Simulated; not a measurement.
Level of theory: DFT r2SCAN, scalar-relativistic, plane waves, PAW. Settings: cutoff 500 eV, Γ-centred meshes no coarser than 0.19 Å⁻¹ for metals and 0.3 Å⁻¹ for insulators (2π included), Gaussian smearing.

All energies are static (0 K, no zero-point motion). Larger cells and other orderings weren't all tried, so the list isn't exhaustive. The k mesh leaves about 4 meV/atom of noise in metals. No run is spin-polarised.

14 distinct structures were compared, and only named types are asked about.

(1) Which is lower for Sr, the omega or the samarium (9R) structure, and by how much?

(2) Which is lower for Sr, the omega or the fcc structure, and by how much?

(3) Which is lower for Sr, the dhcp or the simple hexagonal structure, and by how much?

Results:

(1) The samarium (9R) structure, by 52 meV/atom. It takes 57.0 Å³/atom against 57.4.

(2) The fcc structure, by 55 meV/atom. It takes 56.7 Å³/atom against 57.4.

(3) The dhcp structure, by 212 meV/atom. It takes 56.8 Å³/atom against 55.2.

Time and hardware: 27 of the runs behind this (r2SCAN cell relaxation) needed 16 s to 9.6 min of wall time each (median 81 s), on 1 to 4 threads of Arm Neoverse N1 or Arm Neoverse V1 (where recorded). Some hosts were shared, so the times are rough. The program was a development build.
